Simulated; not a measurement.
Density of states of LaGa2

```cif
data_structure
_symmetry_space_group_name_H-M 'P6/mmm'
_symmetry_Int_Tables_number 191
_cell_length_a 4.3092
_cell_length_b 4.3092
_cell_length_c 4.4251
_cell_angle_alpha 90.000
_cell_angle_beta 90.000
_cell_angle_gamma 120.000
_cell_volume 71.16
loop_
_atom_site_label
_atom_site_type_symbol
_atom_site_symmetry_multiplicity
_atom_site_Wyckoff_symbol
_atom_site_fract_x
_atom_site_fract_y
_atom_site_fract_z
_atom_site_occupancy
La1 La 1 a 0.00000 0.00000 0.00000 1
Ga1 Ga 2 d 0.66667 0.33333 0.50000 1
```

The runs use the primitive cell with vectors (4.309, 0.000, 0.000), (-2.155, 3.732, 0.000), (0.000, 0.000, 4.425) Å, to which the k mesh refers.

The structure is an experimental refinement, used without relaxation.

Spin–orbit coupling is left out, though it moves levels of the heavy atoms by tenths of an eV or more.

Level of theory: DFT, PBE, all-electron LAPW, scalar-relativistic.

The runs use a Γ-centred 9×9×8 k mesh, Fermi–Dirac smearing of 0.03 eV, basis error target 0.5 meV/atom, no spin polarisation.

States per eV and cell, averaged over 0.4 eV, from -9.0 to 1.6 eV, with energies (bin centres) from the Fermi level; empty bins are left out. The partial columns, the largest 5 alone, are projections on Löwdin-orthogonalised atomic shells (those that the program's projection atoms carry: the occupied ones and, for some elements, an empty d or f shell; other empty shells have no column), summed over atoms of an element. Weights on diffuse s and p shells depend on that basis and aren't pure angular character.

```json
{"E (eV)": "-8.9", "total": "0.06", "Ga 4p": "0.00", "La 5d": "0.00", "Ga 4s": "0.04", "La 4f": "0.00", "La 6s": "0.02"}
{"E (eV)": "-8.5", "total": "0.29", "Ga 4p": "0.03", "La 5d": "0.01", "Ga 4s": "0.17", "La 4f": "0.00", "La 6s": "0.07"}
{"E (eV)": "-8.1", "total": "0.56", "Ga 4p": "0.08", "La 5d": "0.02", "Ga 4s": "0.34", "La 4f": "0.00", "La 6s": "0.08"}
{"E (eV)": "-7.7", "total": "1.00", "Ga 4p": "0.17", "La 5d": "0.08", "Ga 4s": "0.61", "La 4f": "0.00", "La 6s": "0.06"}
{"E (eV)": "-7.3", "total": "1.15", "Ga 4p": "0.25", "La 5d": "0.15", "Ga 4s": "0.64", "La 4f": "0.00", "La 6s": "0.04"}
{"E (eV)": "-6.9", "total": "1.28", "Ga 4p": "0.31", "La 5d": "0.19", "Ga 4s": "0.69", "La 4f": "0.00", "La 6s": "0.02"}
{"E (eV)": "-6.5", "total": "0.57", "Ga 4p": "0.16", "La 5d": "0.06", "Ga 4s": "0.31", "La 4f": "0.00", "La 6s": "0.01"}
{"E (eV)": "-6.1", "total": "0.12", "Ga 4p": "0.04", "La 5d": "0.01", "Ga 4s": "0.06", "La 4f": "0.00", "La 6s": "0.00"}
{"E (eV)": "-5.7", "total": "0.38", "Ga 4p": "0.14", "La 5d": "0.05", "Ga 4s": "0.16", "La 4f": "0.00", "La 6s": "0.01"}
{"E (eV)": "-5.3", "total": "0.95", "Ga 4p": "0.37", "La 5d": "0.13", "Ga 4s": "0.40", "La 4f": "0.01", "La 6s": "0.01"}
{"E (eV)": "-4.9", "total": "0.86", "Ga 4p": "0.35", "La 5d": "0.10", "Ga 4s": "0.36", "La 4f": "0.01", "La 6s": "0.01"}
{"E (eV)": "-4.5", "total": "0.57", "Ga 4p": "0.23", "La 5d": "0.08", "Ga 4s": "0.23", "La 4f": "0.01", "La 6s": "0.00"}
{"E (eV)": "-4.1", "total": "0.48", "Ga 4p": "0.20", "La 5d": "0.07", "Ga 4s": "0.19", "La 4f": "0.01", "La 6s": "0.00"}
{"E (eV)": "-3.7", "total": "0.39", "Ga 4p": "0.16", "La 5d": "0.06", "Ga 4s": "0.14", "La 4f": "0.01", "La 6s": "0.00"}
{"E (eV)": "-3.3", "total": "0.37", "Ga 4p": "0.17", "La 5d": "0.06", "Ga 4s": "0.11", "La 4f": "0.01", "La 6s": "0.01"}
{"E (eV)": "-2.9", "total": "0.63", "Ga 4p": "0.36", "La 5d": "0.10", "Ga 4s": "0.10", "La 4f": "0.01", "La 6s": "0.04"}
{"E (eV)": "-2.5", "total": "0.66", "Ga 4p": "0.42", "La 5d": "0.11", "Ga 4s": "0.07", "La 4f": "0.01", "La 6s": "0.03"}
{"E (eV)": "-2.1", "total": "1.55", "Ga 4p": "1.04", "La 5d": "0.25", "Ga 4s": "0.10", "La 4f": "0.02", "La 6s": "0.07"}
{"E (eV)": "-1.7", "total": "1.85", "Ga 4p": "1.25", "La 5d": "0.37", "Ga 4s": "0.08", "La 4f": "0.03", "La 6s": "0.05"}
{"E (eV)": "-1.3", "total": "1.60", "Ga 4p": "1.02", "La 5d": "0.38", "Ga 4s": "0.05", "La 4f": "0.04", "La 6s": "0.05"}
{"E (eV)": "-0.9", "total": "2.51", "Ga 4p": "1.56", "La 5d": "0.74", "Ga 4s": "0.03", "La 4f": "0.05", "La 6s": "0.05"}
{"E (eV)": "-0.5", "total": "3.11", "Ga 4p": "1.69", "La 5d": "1.22", "Ga 4s": "0.02", "La 4f": "0.07", "La 6s": "0.02"}
{"E (eV)": "-0.1", "total": "1.97", "Ga 4p": "0.73", "La 5d": "1.07", "Ga 4s": "0.02", "La 4f": "0.08", "La 6s": "0.01"}
{"E (eV)": "0.3", "total": "1.46", "Ga 4p": "0.36", "La 5d": "0.93", "Ga 4s": "0.02", "La 4f": "0.12", "La 6s": "0.01"}
{"E (eV)": "0.7", "total": "0.58", "Ga 4p": "0.12", "La 5d": "0.33", "Ga 4s": "0.03", "La 4f": "0.08", "La 6s": "0.00"}
{"E (eV)": "1.1", "total": "0.99", "Ga 4p": "0.20", "La 5d": "0.34", "Ga 4s": "0.07", "La 4f": "0.35", "La 6s": "0.01"}
{"E (eV)": "1.5", "total": "3.87", "Ga 4p": "0.65", "La 5d": "0.95", "Ga 4s": "0.25", "La 4f": "1.89", "La 6s": "0.02"}
```

(1) Which of the resolved shells contributes most within 0.3 eV of the Fermi level?

(2) Where is the centre of the filled La 5d states between -14 eV and the top of the filled states?

## Answers

(1) La 5d, with 57 % of all states there; Ga 4p follows with 34 %.

(2) -2.05 eV from the Fermi level.

Cost: the run behind this (3 atoms in its input) took 44 s (wall time) on one thread (processor not recorded). The program was a development build.
